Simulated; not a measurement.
Kick test of a cell of InP

It was relaxed at this level from a Materials Project cell.

The calculation used DFT PBE, scalar-relativistic, plane waves, PAW. Settings: cutoff 420 eV, Γ-centred mesh 12×12×6 on the computed 4-atom cell, Gaussian smearing of 0.02 eV; no spin polarisation.

The cell below (4 atoms, space group P6_3mc (No. 186)) is relaxed within its symmetry.

```
In P
1.0
     4.20628    0.00000    0.00000
    -2.10314    3.64274    0.00000
     0.00000    0.00000    6.90505
In P
2 2
Direct
  0.66667 0.33333 0.50017
  0.33333 0.66667 0.00017
  0.66667 0.33333 0.87483
  0.33333 0.66667 0.37483
```

For the test a repeat of it with 8 atoms (edges 4.21, 6.91, 7.29 Å) was strained at random (σ = 1.5 % a component), the atoms were moved at random (σ = 0.05 Å), and all was relaxed again on a coarse 4×2×2 mesh (in the run’s order of axes) with 0.10 eV smearing, with no symmetry imposed.

Problem. Does it come back?

Solution. It returns, within 1 meV/atom of the unmoved cell on that mesh and with the same symmetry when read at 0.1 Å (Cmc2_1 at 0.01 Å, so small strains and shifts remain). So it is stable against the distortions that fit this cell and that this random move excites. Modes that don't fit the cell aren't tested.

Wall-clock times, where recorded: PBE single point (8 atoms), 5.7 s; PBE cell relaxation (2 runs, 4 to 8 atoms), 42 to 47 s each. They ran on one thread of AMD EPYC 7R43 (Zen 3). Each time covers all that its run computed. The hosts were shared, so the times are rough. The program was a development build.
